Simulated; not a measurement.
# BAs: energy and pressure over a range of volumes, part 2 of 2

How stiff is BAs, and at what volume does the pressure vanish? The cell is scaled evenly, atoms carried along, and solved with LAPW, PAW and all-electron datasets made for the crystal.

DFT PBE; a cell built from a prototype (zincblende type), not taken from measurement. «Crystal datasets» are all-electron PAW datasets made for this crystal.

### 8 Volume × 1.02, PAW

input.yaml reads:

```yaml
crystal:
  lattice:
    - [0.0, 2.4205839852, 2.4205839852]
    - [2.4205839852, 0.0, 2.4205839852]
    - [2.4205839852, 2.4205839852, 0.0]
  atoms:
    - { symbol: B, position: [0.0, 0.0, 0.0] }
    - { symbol: As, position: [0.25, 0.25, 0.25] }
kpoints:
  mp_grid: { grid: [15, 15, 15] }
scf:
  occupations: { method: fermi_dirac, width: 0.08 }
hamiltonian:
  xc: pbe
  pseudopotentials: { kind: paw }
output:
  forces: true
  stress: true
  eigenvalues: true
  efg: { contact_densities: true }
```

Output:

```text
Engine: dft
Pseudopotentials: kind: paw
Pseudopotential: B, paw, valence charge 3, recommended cutoff 420 eV (normal)
Pseudopotential: As, paw, valence charge 15, recommended cutoff 420 eV (normal)
Functional definition: PBE
  parameter kappa = 0.804
  parameter beta = 0.06672455060314922
  exchange = pbe_x(kappa = kappa, mu = beta*pi^2/3)
  correlation = pbe_c(beta = beta)
Crystal: 2 atoms, lattice volume = 28.366 Å³
Basis set: ecut = 420 eV, 537 PW (Γ), exchange–correlation on 48×48×48 points (8 copies of the dense FFT grid, shifted against one another)
Bands: 13, of which v1, the nominal top of the filled ones, is band 9 counted from 1 (8 counted from 0)
Symmetry: 24 space group operations
Space group: F-43m (ITA 216), of the structure as read, at distance tolerance 3.0e-5 Å
k-points: 120 of 3375 (time reversal used)
Non-local potential: B, projectors of the file, l = 0: 2, l = 1: 2, l = 2: 1
Non-local potential: As, projectors of the file, l = 0: 2, l = 1: 2, l = 2: 3, l = 3: 1
PAW form: soft (Blöchl's): semilocal exchange-correlation on the pseudo side does not see the compensation charge
PAW one-centre angular grid: B, 110 points (default); XC on 64 Gauss nodes
PAW one-centre angular grid: As, 590 points (default); XC on 64 Gauss nodes
Initial density: superposition of atomic densities (neutral atoms: chi_scale 0, normalization atom), corrected by the library's trained network
Initial wavefunctions: pseudopotential atomic-orbital guess
Functional: x = pbe(κ = 0.804, μ = 0.2195149727645171), c = pbe(β = 0.06672455060314922)
SCF iter   1: F=—  HF=-5012.100962 eV  |F-HF|=—  |Δ(HF+E_count)|=         —  Δρ=6.74e-4  dr2=4.57e-5  ethr=1.77e-3  ⟨swp⟩=5.1  Hψ=8925  notcnv=0
preconditioner: auto → none  [insulator: Δε(μ)=1.224 eV  Ē_g=12.099 eV  σ=0.080 eV  W_gap=1.00  n_scr=8 (ndim 8)  ℏωp=19.7 eV  f_vac=0.001  D(μ)=0.00/eV (n_scr^D=0)  ε∞_Penn≈3.7]
SCF iter   2: F=—  HF=-5012.100939 eV  |F-HF|=—  |Δ(HF+E_count)|=   2.23e-5  Δρ=3.99e-4  dr2=2.61e-5  ethr=2.54e-7  ⟨swp⟩=2.2  Hψ=3621  notcnv=0
SCF iter   3: F=—  HF=-5012.100959 eV  |F-HF|=—  |Δ(HF+E_count)|=   1.97e-5  Δρ=2.27e-4  dr2=3.14e-6  ethr=1.45e-7  ⟨swp⟩=3.0  Hψ=2686  notcnv=0
SCF iter   4: F=—  HF=-5012.100983 eV  |F-HF|=—  |Δ(HF+E_count)|=   2.41e-5  Δρ=5.73e-5  dr2=1.44e-6  ethr=1.74e-8  ⟨swp⟩=2.0  Hψ=2643  notcnv=0
SCF iter   5: F=—  HF=-5012.100983 eV  |F-HF|=—  |Δ(HF+E_count)|=   6.68e-7  Δρ=1.58e-5  dr2=1.06e-7  ethr=7.97e-9  ⟨swp⟩=2.3  Hψ=2534  notcnv=0
SCF iter   6: F=-5012.100982 eV  HF=-5012.100982 eV  |F-HF|=2.54e-8  |Δ(HF+E_count)|=   2.71e-8  Δρ=7.20e-6  dr2=2.08e-8  ethr=5.56e-10  ⟨swp⟩=4.0  Hψ=4482  notcnv=0
SCF 1 converged in 6 iterations: F = -5012.100982 eV  dr2 = 2.08e-8
SCF converged after 6 iterations
Free energy (F): -5012.100982 eV
Harris-Foulkes:  -5012.100982 eV  (|F-HF|=2.54e-8)
Internal energy: -5012.100978 eV  (E = F + TS)
E sigma→0 (E₀):  -5012.100980 eV
Entropy (-TS):   -0.000005 eV (-0.002 meV/atom)
Fermi energy:    11.095604 eV
--- Per-component energies (eV) ---
  E_band       = -219.785408
  E_kinetic    = 150.349521
  E_local      = -1728.891158  (includes V_loc(G=0)·N_el)
  E_nonlocal   = -657.861664
  E_hartree    = 953.255387
  E_xc         = -110.796948
  E_vxc        = -116.824584  (∫ρ·V_xc dr)
  E_paw        = -1915.255663  (= ΣΔE_a)
  E_vpaw       = 226.937439  (= ΣTr[D̂ρ^β])
  E_aug_tail   = 0.000006  (compensation charges beyond the density's cutoff)
  E_ewald      = -1702.900460
  E_smearing   = -0.000005  (= −TS)
  E_closure    = 0.000000  (closes the sum)
  Σ components = -5012.100982   (vs F -5012.100982, Δ=0.00e0)
--- Forces (eV/Å), atoms counted from 1 ---
  atom   1  B      0.00000000     0.00000000     0.00000000
  atom   2  As     0.00000000    -0.00000000     0.00000000
  max |Σ_I F_I| component: 5.56e-16 eV/Å
--- Stress (GPa, compression-positive) ---
       -2.497470      -0.000000      -0.000000
        0.000000      -2.497470       0.000000
       -0.000000       0.000000      -2.497470
  P = ⅓ Tr σ = -2.4975 GPa (-24.975 kbar)
--- PAW observables at the nuclei: V_zz in 10²¹ V/m², potentials from the cell's mean, atoms counted from 1 ---
  atom   1  B  V_zz =    -0.000000   η = 0.0000   by run symmetry: forbidden
            electrostatic potential = -325.993891 V   contact ρ = 486.334491 e/Å³
  atom   2  As V_zz =    +0.000000   η = 0.0000   by run symmetry: forbidden
            electrostatic potential = -4515.651436 V   contact ρ = 235482.328571 e/Å³
--- Band table (eV; the first three rows and the last of 120) ---
  k-point 0: bands = ["-25.2631", "-25.2631", "-25.2631", "-25.2440", "-25.2440", "-4.5472", "10.4975", "10.4975", "10.4975", "13.7294", "13.7294", "13.7294", "14.6690"]
  k-point 1: bands = ["-25.2630", "-25.2628", "-25.2628", "-25.2440", "-25.2440", "-4.4767", "9.7946", "10.3593", "10.3593", "13.8082", "13.9119", "13.9119", "15.1356"]
  k-point 2: bands = ["-25.2627", "-25.2620", "-25.2620", "-25.2439", "-25.2439", "-4.2668", "8.3783", "10.0337", "10.0337", "13.7072", "14.3428", "14.3428", "16.2185"]
  k-point 119: bands = ["-25.2605", "-25.2568", "-25.2500", "-25.2462", "-25.2413", "-0.4761", "2.6420", "5.1019", "5.8099", "15.2795", "16.3530", "17.2274", "17.7324"]
```

It took 5 s on 1 thread, shared host.

Result: pressure -2.50 GPa; gap on the k mesh 1.22 eV (an odd mesh misses the zone boundary).

### 9 Volume × 1.06, LAPW

input.yaml reads:

```yaml
crystal:
  lattice:
    - [0.0, 2.4518207722, 2.4518207722]
    - [2.4518207722, 0.0, 2.4518207722]
    - [2.4518207722, 2.4518207722, 0.0]
  atoms:
    - { symbol: B, position: [0.0, 0.0, 0.0] }
    - { symbol: As, position: [0.25, 0.25, 0.25] }
kpoints:
  mp_grid: { grid: [15, 15, 15] }
scf:
  occupations: { method: fermi_dirac, width: 0.08 }
hamiltonian:
  xc: pbe
  pseudopotentials: { kind: all_electron, lapw: { basis_error: 0.00025 } }
output:
  forces: true
  stress: true
  eigenvalues: true
```

Output, cut to the lines that bear on the results:

```text
LAPW: plane waves up to 9.597 Å⁻¹, error target 2.5e-4 eV per atom; small_component_spin mean_spin; B in spheres of 0.885 Å, 5 of its electrons in bands, Dirac shells []; As in spheres of 1.238 Å, 23 of its electrons in bands, Dirac shells []
[...]
[... 4 set-up lines as earlier in the session ...]
[...]
Crystal: 2 atoms, lattice volume = 29.478 Å³
Basis set: ecut = 350.91437169663953 eV, 459 PW (Γ), exchange–correlation at level 2
Bands: 18, of which v1, the nominal top of the filled ones, is band 14 counted from 1 (13 counted from 0)
[... 1 set-up line as earlier in the session ...]
Space group: F-43m (ITA 216), of the structure as read, at distance tolerance 3.1e-5 Å
[...]
SCF iter   7: F=-62200.135644 eV  HF=-62200.135644 eV  |F-HF|=1.62e-8  |Δ(HF+E_count)|=   1.81e-6  Δρ=6.69e-6  dr2=1.18e-8  ethr=4.20e-9  ⟨swp⟩=3.0  Hψ=6095  notcnv=0
[...]
SCF converged after 7 iterations
Free energy (F): -62200.135644 eV
[...]
E sigma→0 (E₀):  -62200.135642 eV
Entropy (-TS):   -0.000004 eV (-0.002 meV/atom)
Fermi energy:    11.086536 eV
[...]
--- Forces (eV/Å), atoms counted from 1 ---
  atom   1  B      0.00000000    -0.00000000    -0.00000000
  atom   2  As    -0.00000000    -0.00000000     0.00000000
[...]
--- Stress (GPa, compression-positive) ---
       -6.809120       0.000000       0.000000
        0.000000      -6.809120       0.000000
        0.000000       0.000000      -6.809120
  P = ⅓ Tr σ = -6.8091 GPa (-68.091 kbar)
--- Band table (eV; the first three rows and the last of 120) ---
  k-point 0: bands = ["-174.8367", "-163.5391", "-118.2091", "-118.2091", "-118.2091", "-25.2605", "-25.2605", "-25.2605", "-25.2445", "-25.2445", "-4.2389", "10.4688", "10.4688", "10.4688", "13.6580", "13.6580", "13.6580", "14.1810"]
[...]
```

Wall time 37 s (1 thread, shared host).

Result: pressure -6.81 GPa; gap on the k mesh 1.26 eV (an odd mesh misses the zone boundary).

### 10 Volume × 1.06, PAW

input.yaml, as its differences from that of step 9:

```diff
@@ -14,3 +14,3 @@
   xc: pbe
-  pseudopotentials: { kind: all_electron, lapw: { basis_error: 0.00025 } }
+  pseudopotentials: { kind: paw }
 output:
@@ -19 +19,2 @@
   eigenvalues: true
+  efg: { contact_densities: true }
```

Output:

```text
[... 9 set-up lines as earlier in the session ...]
Crystal: 2 atoms, lattice volume = 29.478 Å³
Basis set: ecut = 420 eV, 561 PW (Γ), exchange–correlation on 48×48×48 points (8 copies of the dense FFT grid, shifted against one another)
Bands: 13, of which v1, the nominal top of the filled ones, is band 9 counted from 1 (8 counted from 0)
[... 2 set-up lines as earlier in the session ...]
k-points: 120 of 3375 (time reversal used)
[... 8 set-up lines as earlier in the session ...]
SCF iter   1: F=—  HF=-5012.068271 eV  |F-HF|=—  |Δ(HF+E_count)|=         —  Δρ=6.59e-4  dr2=3.22e-5  ethr=1.77e-3  ⟨swp⟩=5.2  Hψ=8895  notcnv=0
preconditioner: auto → none  [insulator: Δε(μ)=1.260 eV  Ē_g=11.802 eV  σ=0.080 eV  W_gap=1.00  n_scr=8 (ndim 8)  ℏωp=19.3 eV  f_vac=0.003  D(μ)=0.00/eV (n_scr^D=0)  ε∞_Penn≈3.7]
SCF iter   2: F=—  HF=-5012.068206 eV  |F-HF|=—  |Δ(HF+E_count)|=   6.53e-5  Δρ=3.89e-4  dr2=2.62e-5  ethr=1.79e-7  ⟨swp⟩=2.1  Hψ=3622  notcnv=0
SCF iter   3: F=—  HF=-5012.068236 eV  |F-HF|=—  |Δ(HF+E_count)|=   3.01e-5  Δρ=1.71e-4  dr2=3.45e-6  ethr=1.46e-7  ⟨swp⟩=2.0  Hψ=2640  notcnv=0
SCF iter   4: F=—  HF=-5012.068247 eV  |F-HF|=—  |Δ(HF+E_count)|=   1.05e-5  Δρ=5.71e-5  dr2=1.43e-6  ethr=1.92e-8  ⟨swp⟩=2.0  Hψ=2042  notcnv=0
iter 5 did not close the SCF: its close was put off for the readings that it lacked (scf_convergence_deferred on its scf_iter line)
SCF iter   5: F=-5012.068246 eV  HF=-5012.068246 eV  |F-HF|=9.29e-8  |Δ(HF+E_count)|=   6.47e-7  Δρ=1.48e-5  dr2=9.56e-8  ethr=7.96e-9  ⟨swp⟩=2.0  Hψ=2603  notcnv=0
SCF iter   6: F=-5012.068246 eV  HF=-5012.068246 eV  |F-HF|=6.55e-10  |Δ(HF+E_count)|=   2.93e-8  Δρ=2.51e-6  dr2=1.94e-9  ethr=5.31e-10  ⟨swp⟩=2.0  Hψ=5782  notcnv=0
SCF 1 converged in 6 iterations: F = -5012.068246 eV  dr2 = 1.94e-9
SCF converged after 6 iterations
Free energy (F): -5012.068246 eV
Harris-Foulkes:  -5012.068246 eV  (|F-HF|=6.55e-10)
Internal energy: -5012.068242 eV  (E = F + TS)
E sigma→0 (E₀):  -5012.068244 eV
Entropy (-TS):   -0.000004 eV (-0.002 meV/atom)
Fermi energy:    10.531347 eV
--- Per-component energies (eV) ---
  E_band       = -228.622811
  E_kinetic    = 148.763295
  E_local      = -1762.206582  (includes V_loc(G=0)·N_el)
  E_nonlocal   = -657.917003
  E_hartree    = 965.915606
  E_xc         = -110.209229
  E_vxc        = -116.045764  (∫ρ·V_xc dr)
  E_paw        = -1915.209238  (= ΣΔE_a)
  E_vpaw       = 226.953795  (= ΣTr[D̂ρ^β])
  E_aug_tail   = 0.000007  (compensation charges beyond the density's cutoff)
  E_ewald      = -1681.205098
  E_smearing   = -0.000004  (= −TS)
  E_closure    = -0.000000  (closes the sum)
  Σ components = -5012.068246   (vs F -5012.068246, Δ=0.00e0)
--- Forces (eV/Å), atoms counted from 1 ---
  atom   1  B      0.00000000    -0.00000000    -0.00000000
  atom   2  As    -0.00000000    -0.00000000     0.00000000
  max |Σ_I F_I| component: 5.54e-16 eV/Å
--- Stress (GPa, compression-positive) ---
       -6.782096      -0.000000      -0.000000
       -0.000000      -6.782096       0.000000
       -0.000000       0.000000      -6.782096
  P = ⅓ Tr σ = -6.7821 GPa (-67.821 kbar)
--- PAW observables at the nuclei: V_zz in 10²¹ V/m², potentials from the cell's mean, atoms counted from 1 ---
  atom   1  B  V_zz =    +0.000000   η = 0.0000   by run symmetry: forbidden
            electrostatic potential = -325.244901 V   contact ρ = 486.391230 e/Å³
  atom   2  As V_zz =    +0.000000   η = 0.0000   by run symmetry: forbidden
            electrostatic potential = -4515.055951 V   contact ρ = 235483.901779 e/Å³
--- Band table (eV; the first three rows and the last of 120) ---
  k-point 0: bands = ["-25.8020", "-25.8020", "-25.8020", "-25.7856", "-25.7856", "-4.7975", "9.9147", "9.9147", "9.9147", "13.1013", "13.1013", "13.1013", "13.6168"]
  k-point 1: bands = ["-25.8019", "-25.8018", "-25.8018", "-25.7856", "-25.7856", "-4.7295", "9.2165", "9.7829", "9.7829", "13.1083", "13.2758", "13.2758", "14.1609"]
  k-point 2: bands = ["-25.8016", "-25.8011", "-25.8011", "-25.7856", "-25.7856", "-4.5273", "7.8291", "9.4710", "9.4710", "12.9508", "13.6901", "13.6901", "15.3034"]
  k-point 119: bands = ["-25.7998", "-25.7966", "-25.7909", "-25.7874", "-25.7834", "-0.9325", "2.2283", "4.7487", "5.4275", "14.6347", "15.6327", "16.4702", "16.9773"]
```

Run time: 5.1 s. Hardware: 1 thread, shared host.

In short: pressure -6.78 GPa; gap on the k mesh 1.26 eV (an odd mesh misses the zone boundary).

### 11 Volume × 1.06, crystal datasets

input.yaml, as its differences from that of step 10:

```diff
@@ -14,3 +14,3 @@
   xc: pbe
-  pseudopotentials: { kind: paw }
+  pseudopotentials: { kind: all_electron, datasets: crystal }
 output:
```

Output, cut to the lines that bear on the results:

```text
[...]
[... 1 set-up line as earlier in the session ...]
Pseudopotential: B, paw, valence charge 3, recommended cutoff 220 eV (normal), Koelling and Harmon's equation, gaussian nucleus
Pseudopotential: As, paw, valence charge 15, recommended cutoff 220 eV (normal), Koelling and Harmon's equation, gaussian nucleus
[... 1 set-up line as earlier in the session ...]
[...]
Crystal: 2 atoms, lattice volume = 29.478 Å³
Basis set: ecut = 220 eV, 229 PW (Γ), exchange–correlation on 40×40×40 points (8 copies of the dense FFT grid, shifted against one another)
Bands: 8, of which v1, the nominal top of the filled ones, is band 4 counted from 1 (3 counted from 0)
[... 2 set-up lines as earlier in the session ...]
k-points: 120 of 3375 (time reversal used)
[...]
--- Forces (eV/Å), atoms counted from 1 ---
  atom   1  B      0.00000000    -0.00000000     0.00000000
  atom   2  As    -0.00000000     0.00000000    -0.00000000
[...]
--- Stress (GPa, compression-positive) ---
       -6.810438       0.000000      -0.000000
       -0.000000      -6.810438       0.000000
       -0.000000       0.000000      -6.810438
  P = ⅓ Tr σ = -6.8104 GPa (-68.104 kbar)
  It holds what live shells' own plane waves past their cutoff add
--- PAW observables at the nuclei: V_zz in 10²¹ V/m², potentials from the cell's mean, atoms counted from 1 ---
  atom   1  B  V_zz =    -0.000000   η = 0.0000   by run symmetry: forbidden
            electrostatic potential = -325.343435 V   contact ρ = 486.414152 e/Å³
  atom   2  As V_zz =    -0.000000   η = 0.0000   by run symmetry: forbidden
            electrostatic potential = -4514.961554 V   contact ρ = 235555.203544 e/Å³
--- Band table (eV; the first three rows and the last of 120) ---
  k-point 0: bands = ["-4.2388", "10.4687", "10.4687", "10.4687", "13.6580", "13.6580"]
[...]
```

It took 8.3 s on 1 thread, shared host.

Read from it: pressure -6.81 GPa; gap on the k mesh 1.26 eV (an odd mesh misses the zone boundary).

### 12 The equation of state

The rows at scale 1 come from earlier runs of the unscaled cell with the same settings.

| method | volume (Å³/atom) | F above the lowest (meV/atom) | pressure (GPa) | gap on the k mesh (eV) |
| --- | --- | --- | --- | --- |
| LAPW | 13.077 | 22.2 | 9.10 | 1.14 |
| LAPW | 13.627 | 2.3 | 2.73 | 1.19 |
| LAPW | 13.905 | 0.0 | -0.04 | 1.21 |
| LAPW | 14.183 | 2.3 | -2.53 | 1.23 |
| LAPW | 14.739 | 18.7 | -6.81 | 1.26 |
| PAW | 13.077 | 22.4 | 9.14 | 1.14 |
| PAW | 13.627 | 2.4 | 2.77 | 1.18 |
| PAW | 13.905 | 0.0 | 0.00 | 1.20 |
| PAW | 14.183 | 2.2 | -2.50 | 1.22 |
| PAW | 14.739 | 18.6 | -6.78 | 1.26 |
| crystal datasets | 13.077 | – | 9.10 | 1.14 |
| crystal datasets | 13.905 | – | -0.04 | – |
| crystal datasets | 14.739 | – | -6.81 | 1.26 |

### 13 Outcome

What follows sums up all 2 parts.

| quantity | value |
| --- | --- |
| equilibrium volume (LAPW) | 13.901 Å³/atom |
| bulk modulus (LAPW) | 131 GPa |
| its pressure derivative (LAPW) | 4.1 |
| equilibrium volume (PAW) | 13.905 Å³/atom |
| bulk modulus (PAW) | 131 GPa |
| its pressure derivative (PAW) | 4.1 |

**Reading.** A third-order Birch-Murnaghan fit to the LAPW pressures puts zero pressure at 13.90 Å³/atom, less than 0.1 % from the given cell, with a bulk modulus of 131 GPa. Measured bulk modulus of BAs: 148 GPa (quoted in “Basic Physical Properties of Cubic Boron Arsenide”, 2019, arxiv:1911.11281). This calculation gives 131 GPa (-11.3 %). The calculation is for a static lattice at 0 K; heat and zero-point motion mostly soften a crystal. PAW's volume lies +0.03 % and its modulus less than 0.1 % from LAPW's. The gap goes from 1.14 eV at the smallest volume to 1.26 eV at the largest. No thermal or zero-point expansion is included.
